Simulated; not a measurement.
A (101) slab of Ti2O (P-3m1 (No. 164)), 5 planes, outer planes Ti2O (top) and Ti2O (bottom), with 15 atoms (Ti10O5) in a surface cell of A = 16.247 Å², as cut from the bulk:

```xyz
15
Lattice="2.9790 0.0000 0.0000 -1.4895 5.4540 0.0000 0.0000 0.0000 24.3973" Properties=species:S:1:pos:R:3 pbc="T T T"
Ti    1.4895    5.1407    7.5000
O     1.4895    1.2203    7.6527
Ti    0.0000    2.7540    7.8053
Ti    1.4895    0.9070    9.7730
O     0.0000    2.4406    9.9257
Ti    1.4895    3.9743   10.0783
Ti    0.0000    2.1273   12.0460
O     1.4895    3.6610   12.1987
Ti    0.0000    5.1946   12.3513
Ti    1.4895    3.3476   14.3190
O     0.0000    4.8813   14.4716
Ti    0.0000    0.9609   14.6243
Ti    0.0000    4.5679   16.5920
O     0.0000    0.6476   16.7446
Ti    1.4895    2.1812   16.8973
```

Level of theory: DFT PBE, scalar-relativistic, plane waves, PAW. Cutoff 420 eV; k points 12×7×1 on the computed 15-atom cell (Γ-centred); Gaussian smearing, width 0.10 eV; no spin polarisation.

Against the same 15 atoms in the bulk, the slab as cut lies 3.613 eV higher and the relaxed slab 3.169 eV higher.

Task: Work out the surface energy before and after relaxation.

Result: The slab has two faces, so γ = (E_slab − N·E_bulk)/(2A), the mean of both. As cut: 3.613/(2 × 16.247) = 0.1112 eV/Å², and 1 eV/Å² = 16.02 J/m², so γ = 1.78 J/m². Relaxed: 3.169/(2 × 16.247) = 0.0975 eV/Å² = 1.56 J/m². Relaxation recovers 12 % of the cost of cutting.

Task: What is the ideal work of this cut, per area?

Result: Griffith's ideal work is 2γ: 3.56 J/m² if the new faces stay rigid, 3.12 J/m² if they relax. One thickness was run, 5 planes, so γ can still shift with it.

Spin polarisation was left out, and a magnetic state may lie lower.

Wall time of the runs, where recorded: PBE cell relaxation (3 atoms), 66 s on one thread; PBE single point (2 runs, 3 to 15 atoms), 13 s to 3 min each on 2 threads; PBE relaxation (15 atoms), 13 min on 2 threads. They ran on Intel Xeon Platinum 8259CL (Skylake/Cascade Lake). Launch command of the longest: `dft run input.yaml --threads 2 --pin off --max-ram 5120MiB --backend cpu --events-out ev --progress --plain --runs-dir out`. Each time covers all that its run computed. The hosts were shared, so the times are rough. The program was a development build.
